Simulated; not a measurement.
# PbO (Litharge) (P4/nmm): notebook

The runs below take PbO (Litharge) through single point, with r2SCAN0 form with a typed share of exact exchange.

Everything below comes from runs of the program. Logs are shortened: lines on timing, memory, paths and dates and some standing lists are left out, and cuts for length are marked.

**1. The crystal as given**

The structure is tetragonal, space group P4/nmm (No. 129). The conventional cell has a = 3.990 Å, b = 3.990 Å, c = 5.010 Å, α = 90.00°, β = 90.00°, γ = 90.00°. Pb (site symmetry 4mm) is surrounded by 4 O at 2.33 Å. Around O (site symmetry -4m2) lie 4 Pb at 2.33 Å.

**2. Single point, r2SCAN0 form with a typed share of exact exchange**

Input file input.yaml:

```yaml
crystal:
  lattice:
    - [3.99, 0.0, 0.0]
    - [0.0, 3.99, 0.0]
    - [0.0, 0.0, 5.01]
  atoms:
    - { symbol: Pb, position: [0.5, 0.0, 0.76] }
    - { symbol: Pb, position: [0.0, 0.5, 0.24] }
    - { symbol: O, position: [0.5, 0.5, 0.0] }
    - { symbol: O, position: [0.0, 0.0, 0.0] }
hamiltonian:
  xc: { exchange: r2scan, correlation: r2scan, exx: { coeff: 0.35 } }
  pseudopotentials: { kind: paw }
kpoints:
  mp_grid: { grid: [4, 4, 3] }
scf:
  occupations: { method: fermi_dirac, width: 0.05 }
output:
  forces: true
  stress: true
  eigenvalues: true
```

Potentials or basis: built-in PAW.

Run with:

```bash
$ dft run input.yaml --threads 2 --pin off --max-ram 5632MiB --backend cpu --events-out ev --progress --plain --runs-dir out
```

What it wrote:

```text
Warning: output.stress: scf.convergence.dr2_threshold = 1e-7 eV (the SCF's general default) is looser than the 4e-10 eV advised for a printed stress (1e-10 eV for each atom of the cell: 4). What an SCF threshold leaves in a stress goes as its square root, and in the free energy as the threshold itself, and one threshold admits the most on a small cell: of the crystals measured, under no hybrid functional and no lock of the moments, on runs that ended without the residual-converged pass, on stresses that held no estimate of that error, the worst erred by over 100 MPa in a component at 1e-7 eV an atom and by under 5 at 1e-10. Set scf.convergence.dr2_threshold to 4e-10 eV or tighter. The threshold is an SCF's pass mark: one that does not reach it within its budget of iterations ends unconverged, or closes short of it on a stop that the run arms, and scf.convergence.dr2_threshold's page says what that costs each kind of run
Warning: output.stress: scf.exx.energy_threshold = 1e-6 eV is looser than the 4e-8 eV advised for a stress under a hybrid functional (1e-8 eV for each atom of the cell: 4). Every SCF of the exchange loop can meet its threshold on dr2 while the loop round them stops early: no threshold on dr2 bounds what that leaves in the stress. Set scf.exx.energy_threshold to 4e-8 eV or tighter. The threshold is the loop's pass mark: a loop that does not reach it within its budget of cycles ends unconverged, and scf.exx.energy_threshold's page has the law
Warning: RAYON_NUM_THREADS=2 ignored (pool sized by the plan → 2); use --threads N
Engine: dft, x86_64-unknown-linux-gnu
Pseudopotentials: kind: paw
Pseudopotential: Pb, paw, valence charge 14, recommended cutoff 500 eV (meta_gga), Pb.paw
Pseudopotential: O, paw, valence charge 6, recommended cutoff 500 eV (meta_gga), O.paw
Functional definition: unnamed
  parameter a_1 = 0.35
  exchange = (1 - a_1)*r2scan_x + a_1*exact_x
  correlation = r2scan_c
Crystal: 4 atoms, lattice volume = 79.760 Å³
Basis set: ecut = 500 eV, 2051 PW (Γ), exchange–correlation on 120×120×160 points (64 copies of the dense FFT grid, shifted against one another)
Bands: 24, of which v1, the nominal top of the filled ones, is band 20 counted from 1 (19 counted from 0)
Symmetry: 16 space group operations
Space group: P4/nmm (ITA 129), of the structure as read, at distance tolerance 4.3e-5 Å
k-points: 12 of 48
Non-local potential: Pb, projectors of the file, l = 0: 2, l = 1: 2, l = 2: 2, l = 3: 2
Non-local potential: O, projectors of the file, l = 0: 2, l = 1: 2, l = 2: 1
PAW form: soft (Blöchl's): semilocal exchange-correlation on the pseudo side does not see the compensation charge
PAW frozen core: Pb, regenerated for the run's functional, and the local potential with it (the file was generated under x = pbe(κ = 0.804, μ = 0.2195149727645171), c = pbe(β = 0.06672455060314922))
PAW frozen core: O, regenerated for the run's functional, and the local potential with it (the file was generated under x = pbe(κ = 0.804, μ = 0.2195149727645171), c = pbe(β = 0.06672455060314922))
PAW one-centre angular grid: Pb, 590 points (default); XC on 160 Gauss nodes
PAW one-centre angular grid: O, 302 points (default); XC on 160 Gauss nodes
Initial density: superposition of atomic densities (neutral atoms: chi_scale 0, normalization atom), corrected by the library's trained network
Initial wavefunctions: pseudopotential atomic-orbital guess
Functional: x = r2scan, c = r2scan; τ floored in thin density (d = 2e-4 eV/Å³), warm-up for x = 0.65 r2scan + 0.35 exact, c = r2scan; τ floored in thin density (d = 2e-4 eV/Å³)
SCF iter   1: F=—  HF=-24978.585806 eV  |F-HF|=—  |Δ(HF+E_count)|=         —  Δρ=9.33e-3  dr2=6.51e-2  dr2_τ=9.86e-2  ethr=1.77e-3  ⟨swp⟩=7.0  Hψ=1285  notcnv=0
preconditioner: auto → none  [insulator: Δε(μ)=1.513 eV  Ē_g=16.193 eV  σ=0.050 eV  W_gap=1.00  n_scr=18 (ndim 8)  ℏωp=26.3 eV  f_vac=0.036  D(μ)=0.00/eV (n_scr^D=0)]
SCF iter   2: F=—  HF=-24978.644299 eV  |F-HF|=—  |Δ(HF+E_count)|=   5.85e-2  Δρ=6.75e-3  dr2=2.45e-2  dr2_τ=4.32e-3  ethr=1.63e-4  ⟨swp⟩=5.0  Hψ=846  notcnv=0  defer=6
SCF iter   3: F=—  HF=-24978.641444 eV  |F-HF|=—  |Δ(HF+E_count)|=   2.86e-3  Δρ=2.78e-3  dr2=6.87e-3  dr2_τ=5.33e-4  ethr=6.13e-5  ⟨swp⟩=4.4  Hψ=744  notcnv=0  defer=1
SCF iter   4: F=—  HF=-24978.640550 eV  |F-HF|=—  |Δ(HF+E_count)|=   8.94e-4  Δρ=1.28e-3  dr2=1.23e-3  dr2_τ=2.07e-5  ethr=1.72e-5  ⟨swp⟩=2.4  Hψ=554  notcnv=0  defer=1
[... 41 lines left out ...]
hybrid SCF converged: 3 outer / 17 inner (+5 warm-up), last move |dexx| = 2.37e-9 eV, tail = 1.46e-9 eV
Stability not checked: this state was not tested for a lower state beside it, because the functional holds exact exchange (a hybrid, or Hartree-Fock), whose exchange loop this test does not read (fock_operator; see scf.lower_state_search)
Free energy (F): -24969.859192 eV
Frozen-core exchange: fock
Harris-Foulkes:  -24969.859192 eV  (|F-HF|=3.78e-10)
Internal energy: -24969.859192 eV  (E = F + TS)
E sigma→0 (E₀):  -24969.859192 eV
Fermi energy:    8.695689 eV
--- Per-component energies (eV) ---
  E_band       = -238.279639
  E_kinetic    = 929.541302
  E_local      = -3101.201911  (includes V_loc(G=0)·N_el)
  E_nonlocal   = 795.832683
  E_hartree    = 1240.540012
  E_xc         = -383.040879
  E_vxc        = -333.179196  (∫ρ·V_xc dr)
  E_exx        = -165.488971  (= α·E_x^exact, valence–valence)
  E_paw        = -21197.441094  (= ΣΔE_a)
  E_vpaw       = -698.415409  (= ΣTr[D̂ρ^β])
  E_aug_tail   = 0.002018  (compensation charges beyond the density's cutoff)
  E_vtau       = 19.038529  (kinetic-family band-sum trace: ∫τ·v_τ [+ j·A + Jᵃ·Aᵃ] dr)
  E_ewald      = -3090.369968
  E_core_change = 1.767616  (= ΣΔE_core)
  E_smearing   = -0.000000  (= −TS)
  E_closure    = 0.000000  (closes the sum)
  Σ components = -24969.859192   (vs F -24969.859192, Δ=0.00e0)
--- Forces (eV/Å), atoms counted from 1 ---
  atom   1  Pb     0.00000000     0.00000000     1.02331407
  atom   2  Pb     0.00000000     0.00000000    -1.02331407
  atom   3  O      0.00000000     0.00000000    -0.00000000
  atom   4  O      0.00000000     0.00000000     0.00000000
  max |Σ_I F_I| component: 2.78e-17 eV/Å
--- Stress (GPa, compression-positive) ---
       -3.799728       0.000000       0.000000
        0.000000      -3.799728       0.000000
        0.000000       0.000000      -3.265611
  P = ⅓ Tr σ = -3.6217 GPa (-36.217 kbar)
--- Band table (eV; the first three rows and the last of 12) ---
  k-point 0: bands = ["-14.6710", "-13.9777", "-11.5059", "-11.5059", "-11.4604", "-11.4194", "-11.3324", "-11.2673", "-11.2673", "-11.2492", "-11.2375", "-10.0796", "-0.9785", "-0.4718", "1.8406", "1.8406", "4.6172", "4.7166", "4.7166", "7.0992", "12.0005", "15.2217", "15.2217", "15.2848"]
  k-point 1: bands = ["-14.6531", "-13.9665", "-11.4883", "-11.4626", "-11.4626", "-11.3809", "-11.3180", "-11.3180", "-11.3109", "-11.2668", "-11.2592", "-10.0654", "-2.5018", "1.9507", "1.9608", "1.9608", "4.5849", "4.7013", "4.7013", "6.1942", "11.5329", "13.7228", "13.7228", "14.0680"]
  k-point 2: bands = ["-14.5286", "-14.0441", "-11.4762", "-11.4742", "-11.4243", "-11.3755", "-11.3502", "-11.2841", "-11.2681", "-11.2624", "-11.1167", "-10.2275", "-1.1960", "-0.4979", "2.1273", "2.2353", "3.8609", "4.2612", "4.4394", "6.7405", "13.0240", "13.2157", "15.3000", "15.6118"]
  k-point 11: bands = ["-14.2059", "-14.2059", "-11.3718", "-11.3718", "-11.3401", "-11.3401", "-11.3158", "-11.3158", "-11.2639", "-11.2639", "-10.5278", "-10.5278", "-2.1325", "-2.1325", "2.4185", "2.4185", "4.5723", "4.5723", "5.4024", "5.4024", "11.8289", "11.8289", "15.4576", "15.4576"]
```

Wall time 62 s (2 threads of AMD EPYC 7R43 (Zen 3), shared host); peak memory 1.5 GiB.

Results:

* Free energy: -24969.8592 eV
* Pressure: -3.6 GPa
* Largest force: 1.023 eV/Å
* Band gap on the k mesh: 3.23 eV, indirect (least direct gap 4.90 eV)

Forces on the atoms (eV/Å):
```
Pb   0.000  0.000  1.023
Pb   0.000  0.000 -1.023
O    0.000  0.000  0.000
O    0.000  0.000  0.000
```

Stress tensor (GPa, compression positive):
```
-3.80  0.00  0.00
 0.00 -3.80  0.00
 0.00  0.00 -3.27
```

Caveat: odd divisions of the mesh miss points on the zone boundary, where band edges often lie, so the gap on the mesh can be too wide; spin-orbit coupling is left out, which as a rule narrows the gap of such compounds by several tenths of an eV; the PAW data sets come from PBE, with cores solved anew for the run's functional, which leaves a small shift of forces and pressure; forces of over 1 eV/Å show positions far from the minimum, so gaps and moduli don't describe the material at rest; the thresholds are loose for stress.

**3. Single point, r2SCAN0 form with a typed share of exact exchange**

input.yaml, as its differences from that of step 2:

```diff
@@ -11,3 +11,3 @@
 hamiltonian:
-  xc: { exchange: r2scan, correlation: r2scan, exx: { coeff: 0.35 } }
+  xc: { exchange: r2scan, correlation: r2scan, exx: { coeff: 0.5 } }
   pseudopotentials: { kind: paw }
```

Potentials or basis: built-in PAW.

Run with:

```bash
$ dft run input.yaml --threads 2 --pin off --max-ram 5632MiB --backend cpu --events-out ev --progress --plain --runs-dir out
```

Run time: 69 s. Hardware: 2 threads of AMD EPYC 7R43 (Zen 3), shared host; peak memory 1.5 GiB.

It converged, with:

```
Free energy            : -24966.2021 eV
Pressure               : -4.9 GPa
Largest force          : 1.264 eV/Å
Band gap on the k mesh : 4.01 eV, indirect (least direct gap 5.81 eV)
```

Forces on the atoms (eV/Å):
```
Pb   0.000  0.000  1.264
Pb   0.000  0.000 -1.264
O    0.000  0.000  0.000
O    0.000  0.000  0.000
```

Stress tensor (GPa, compression positive):
```
-5.25  0.00  0.00
 0.00 -5.25  0.00
 0.00  0.00 -4.33
```

Levels at points of the mesh, in eV from the valence-band top:
| k point | band 17 | band 18 | band 19 | band 20 | band 21 | band 22 | band 23 | band 24 |
| --- | --- | --- | --- | --- | --- | --- | --- | --- |
| (0.00, 0.00, 0.00) | -2.81 | -2.71 | -2.71 | 0.00 | 5.81 | 9.06 | 9.06 | 9.13 |
| (0.00, -0.50, 0.00) | -4.26 | -4.26 | -2.27 | -2.27 | 6.67 | 6.67 | 10.44 | 10.44 |
| (-0.50, -0.50, 0.00) | -2.11 | -2.11 | -1.99 | -1.99 | 4.01 | 4.01 | 8.60 | 8.60 |

Caveat: odd divisions of the mesh miss points on the zone boundary, where band edges often lie, so the gap on the mesh can be too wide; spin-orbit coupling is left out, which as a rule narrows the gap of such compounds by several tenths of an eV; the PAW data sets come from PBE, with cores solved anew for the run's functional, which leaves a small shift of forces and pressure; forces of over 1 eV/Å show positions far from the minimum, so gaps and moduli don't describe the material at rest; the thresholds are loose for stress.
